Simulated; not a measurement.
HCl: what symmetry allows forces and stress to be

```
H Cl
1.0
    -2.05706    3.01122    2.05788
     2.05706   -3.01122    2.05788
     2.05706    3.01122   -2.05788
H Cl
1 1
Direct
  0.67271 0.67271 0.00000
  0.99529 0.99529 0.00000
```

Method: DFT PBE, scalar-relativistic, plane waves, PAW.

Settings: cutoff 420 eV, Γ-centred mesh 8×8×8 on the computed 2-atom cell, Gaussian smearing of 0.02 eV; no spin polarisation.

This distorted cell has space group Imm2, with 4 operations.

Task: Without a calculation: in which directions can each atom feel a force?

Result: A force must be left unchanged by every operation that keeps its atom in place, so it lies in the space that those operations leave fixed. Atoms that the group maps onto each other feel forces of one size.
| atom | site symmetry | operations at the site | equivalent to atom | allowed force (Cartesian) |
| --- | --- | --- | --- | --- |
| H1 | mm2 | 4 | 1 | along (0.00, 0.00, 1.00) |
| Cl2 | mm2 | 4 | 2 | along (0.00, 0.00, 1.00) |

That leaves 2 independent force components of 6, tied by 1 condition that the forces sum to zero, so 1 remains. A relaxation in this cell that keeps the symmetry moves the atoms in these directions alone.

Task: And the stress tensor?

Result: It must be invariant under the point group, which leaves 3 independent components: yz, xz, xy vanish.

Task: Do the computed values obey this?

Result: Yes. Forces (eV/Å):
```
H1   0.000  0.000  1.007
Cl2  0.000  0.000 -1.007
```

Stress (GPa, compression positive, xx yy zz yz xz xy): 0.32 -0.04 -3.56 0.00 0.00 0.00. The program imposes the same operations on density, forces and stress, so this confirms the analysis and is no independent test of the calculation.

The cell holds molecules, and where no dispersion correction was added their binding is poorly described.

Time and hardware: the PBE single point behind this (2 atoms in its input) needed 1.8 s (wall time) on one thread (processor not recorded). The program was a development build.
